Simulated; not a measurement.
**Bi7Te10: course of a relaxation**

Computed with DFT PBE, scalar-relativistic, plane waves, PAW. Settings: 420 eV cutoff, 2×2×2 k-mesh, Gaussian smearing of 0.01 eV, no spin polarisation.

What was changed: Te vacancy (site a), charge +0, atoms relaxed at the host's cell.

Spin–orbit coupling is left out, which can shift energies with elements as heavy as these.

In a supercell of 34 atoms the defect feels its periodic images.

Spin polarisation was left out.

Command:

```bash
dft run input.yaml --threads 4 --pin off --max-ram 10240MiB --backend cpu --events-out ev --progress --plain --runs-dir out
```

Input:

```yaml
crystal:
  lattice:
    - [-8.893229798, -7.7017629268, 0.0]
    - [2.2233074495, -11.5526443902, 0.0]
    - [-2.2233074495, -6.4181357723, 10.7186606155]
  atoms:
    - { symbol: Bi, position: [0.1129574928, 0.2589944257, 0.8068814993] }
    - { symbol: Bi, position: [0.2543718955, 0.8258004669, 0.8083128849] }
    - { symbol: Bi, position: [0.8258004669, 0.1115147527, 0.8083128849] }
    - { symbol: Bi, position: [0.9686576098, 0.6829433241, 0.8083128849] }
    - { symbol: Bi, position: [0.5457513464, 0.9678316689, 0.8034514543] }
    - { symbol: Bi, position: [0.6829433241, 0.5400861812, 0.8083128849] }
    - { symbol: Bi, position: [0.3959144353, 0.3968182834, 0.8084113513] }
    - { symbol: Bi, position: [0.3170566759, 0.4599138188, 0.1916871151] }
    - { symbol: Bi, position: [0.4614929534, 0.0281876676, 0.1893159775] }
    - { symbol: Bi, position: [0.0298411425, 0.3159995608, 0.1981025448] }
    - { symbol: Bi, position: [0.1744613103, 0.8879102999, 0.1878016415] }
    - { symbol: Bi, position: [0.7456281045, 0.1741995331, 0.1916871151] }
    - { symbol: Bi, position: [0.8884852473, 0.7456281045, 0.1916871151] }
    - { symbol: Bi, position: [0.6027709616, 0.6027709616, 0.1916871151] }
    - { symbol: Te, position: [0.9302695879, 0.0731267308, 0.3520483791] }
    - { symbol: Te, position: [0.0731267308, 0.6445553022, 0.3520483791] }
    - { symbol: Te, position: [0.6445553022, 0.9302695879, 0.3520483791] }
    - { symbol: Te, position: [0.7874124451, 0.5016981594, 0.3520483791] }
    - { symbol: Te, position: [0.3588410165, 0.7874124451, 0.3520483791] }
    - { symbol: Te, position: [0.5016981594, 0.3588410165, 0.3520483791] }
    - { symbol: Te, position: [0.2159838736, 0.2159838736, 0.3520483791] }
    - { symbol: Te, position: [0.4285714286, 0.7142857143, 1.0] }
    - { symbol: Te, position: [0.0, 0.0, 1.0] }
    - { symbol: Te, position: [0.1428571429, 0.5714285714, 1.0] }
    - { symbol: Te, position: [0.7142857143, 0.8571428571, 1.0] }
    - { symbol: Te, position: [0.8571428571, 0.4285714286, 1.0] }
    - { symbol: Te, position: [0.5714285714, 0.2857142857, 1.0] }
    - { symbol: Te, position: [0.4983018406, 0.6411589835, 0.6479516209] }
    - { symbol: Te, position: [0.6411589835, 0.2125875549, 0.6479516209] }
    - { symbol: Te, position: [0.2125875549, 0.4983018406, 0.6479516209] }
    - { symbol: Te, position: [0.3554446978, 0.0697304121, 0.6479516209] }
    - { symbol: Te, position: [0.9268732692, 0.3554446978, 0.6479516209] }
    - { symbol: Te, position: [0.0697304121, 0.9268732692, 0.6479516209] }
    - { symbol: Te, position: [0.7840161264, 0.7840161264, 0.6479516209] }
  host:
    lattice:
      - [2.2233074495, 1.2836271545, 10.7186606155]
      - [-2.2233074495, 1.2836271545, 10.7186606155]
      - [0.0, -2.5672543089, 10.7186606155]
    atoms:
      - { symbol: Bi, position: [0.6027709616, 0.6027709616, 0.6027709616] }
      - { symbol: Bi, position: [0.3972290384, 0.3972290384, 0.3972290384] }
      - { symbol: Te, position: [0.7840161264, 0.7840161264, 0.7840161264] }
      - { symbol: Te, position: [0.0, 0.0, 0.0] }
      - { symbol: Te, position: [0.2159838736, 0.2159838736, 0.2159838736] }
basis:
  ecutwfc: 420
  xc_grid: 2
kpoints:
  mp_grid: { grid: [2, 2, 2], shift: [0.0, 0.0, 0.0] }
hamiltonian:
  xc: pbe
scf:
  occupations: { method: gaussian, width: 0.01 }
output:
  forces: true
  stress: false
  eigenvalues: true
  charged_corrections: { defect_position: [0.28571429, 0.14285714, 1.0] }
  write_density: true
  write_potential: true
  elf: true
  volumetric_format: npy
relax:
  adjacent_minimum: "off"
  f_tol: 0.025
  max_steps: 45
```

F is the free energy.

Steps:

```
step F − F(1) (eV) largest force component (eV/Å)
   1         0.0000                           0.318
   2        -0.0966                           0.117
   3        -0.1323                           0.049
   4        -0.1346                           0.020
   5        -0.1355                           0.012
   6        -0.1361                           0.017
   7        -0.1367                           0.023
   8        -0.1324                           0.141
   9        -0.1399                           0.050
  10        -0.1477                           0.070
  11        -0.1531                           0.090
  12        -0.1033                           0.245
  13        -0.1673                           0.048
  14        -0.1706                           0.065
  15        -0.1737                           0.047
  16        -0.1749                           0.022
  17        -0.1749                           0.022
```

Relaxed structure:

```yaml
crystal:
  lattice:
    - [-8.89323, -7.70176, 0.00000]
    - [2.22331, -11.55264, 0.00000]
    - [-2.22331, -6.41814, 10.71866]
  atoms:
    - { symbol: Bi, position: [0.13752, 0.24931, 0.81024] }
    - { symbol: Bi, position: [0.25672, 0.82041, 0.80809] }
    - { symbol: Bi, position: [0.82923, 0.11348, 0.80830] }
    - { symbol: Bi, position: [0.96369, 0.68595, 0.80841] }
    - { symbol: Bi, position: [0.51815, 0.99417, 0.80983] }
    - { symbol: Bi, position: [0.68235, 0.53955, 0.80974] }
    - { symbol: Bi, position: [0.39201, 0.37373, 0.81051] }
    - { symbol: Bi, position: [0.32048, 0.46186, 0.18621] }
    - { symbol: Bi, position: [0.46262, 0.02957, 0.19710] }
    - { symbol: Bi, position: [0.02508, 0.31976, 0.19692] }
    - { symbol: Bi, position: [0.17252, 0.88222, 0.19705] }
    - { symbol: Bi, position: [0.74603, 0.17747, 0.18601] }
    - { symbol: Bi, position: [0.89389, 0.75063, 0.17619] }
    - { symbol: Bi, position: [0.60473, 0.60303, 0.18613] }
    - { symbol: Te, position: [0.92762, 0.07493, 0.35180] }
    - { symbol: Te, position: [0.07170, 0.64955, 0.34792] }
    - { symbol: Te, position: [0.64523, 0.92867, 0.34787] }
    - { symbol: Te, position: [0.79255, 0.50236, 0.34785] }
    - { symbol: Te, position: [0.35999, 0.78464, 0.35182] }
    - { symbol: Te, position: [0.50316, 0.35996, 0.34833] }
    - { symbol: Te, position: [0.21797, 0.21702, 0.35179] }
    - { symbol: Te, position: [0.42665, 0.71810, 0.00161] }
    - { symbol: Te, position: [0.00081, 0.00278, 0.99841] }
    - { symbol: Te, position: [0.14584, 0.56930, 0.99851] }
    - { symbol: Te, position: [0.71248, 0.85776, 0.99842] }
    - { symbol: Te, position: [0.86113, 0.42499, 0.00164] }
    - { symbol: Te, position: [0.56795, 0.28361, 0.00174] }
    - { symbol: Te, position: [0.49548, 0.63118, 0.65795] }
    - { symbol: Te, position: [0.64305, 0.21355, 0.64412] }
    - { symbol: Te, position: [0.21368, 0.50001, 0.64421] }
    - { symbol: Te, position: [0.35658, 0.07080, 0.64419] }
    - { symbol: Te, position: [0.92961, 0.35245, 0.65795] }
    - { symbol: Te, position: [0.06945, 0.92643, 0.64911] }
    - { symbol: Te, position: [0.77448, 0.78650, 0.65796] }
```

The run converged. It took 29 min on 4 threads of Arm Neoverse V1, on a shared host, peak memory 8 GiB.